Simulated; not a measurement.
A sound run on SiNi (Pmmn), parallel moments (DFT, PBE, PAW with the program's default frozen-core files, scalar-relativistic):

```yaml
crystal:
  lattice:
    - [3.02662, 0.0, 0.0]
    - [0.0, 3.2735, 0.0]
    - [0.0, 0.0, 4.69776]
  atoms:
    - { symbol: Si, position: [0.5, 0.5, 0.8423] }
    - { symbol: Si, position: [0.0, 0.0, 0.1577] }
    - { symbol: Ni, position: [0.5, 0.5, 0.34422], spin: 1.5 }
    - { symbol: Ni, position: [0.0, 0.0, 0.65578], spin: 1.5 }
magnetization:
  spin_polarized: true
kpoints:
  mp_grid: { grid: [11, 10, 7] }
scf:
  occupations: { method: fermi_dirac, width: 0.08 }
  lower_state_search: "off"
hamiltonian:
  xc: pbe
  pseudopotentials: { kind: paw }
output:
  forces: true
  stress: true
  eigenvalues: true
  populations: true
  write_density: true
  write_potential: true
  elf: true
  volumetric_format: npy
```

It converged in 16 iterations. The moments died out: the run ends unmagnetised. Pressure 1.13 GPa.

A copy of this input with one fault was run (output keys and an iteration cap apart), and the program printed:

```
Error: YAML parse error: `scf.occupations.method` is required: fixed only where the cell keeps a band gap throughout the run, explicit beside scf.occupations.values (under evaluate: without them), else a smearing such as fermi_dirac (scf.occupations.width is optional; its entry in the input reference gives the default)
```

Q: What kind of fault is it?

A: It is no occupation method:
```diff
-  occupations: { method: fermi_dirac, width: 0.08 }
+  max_iter: 80
```
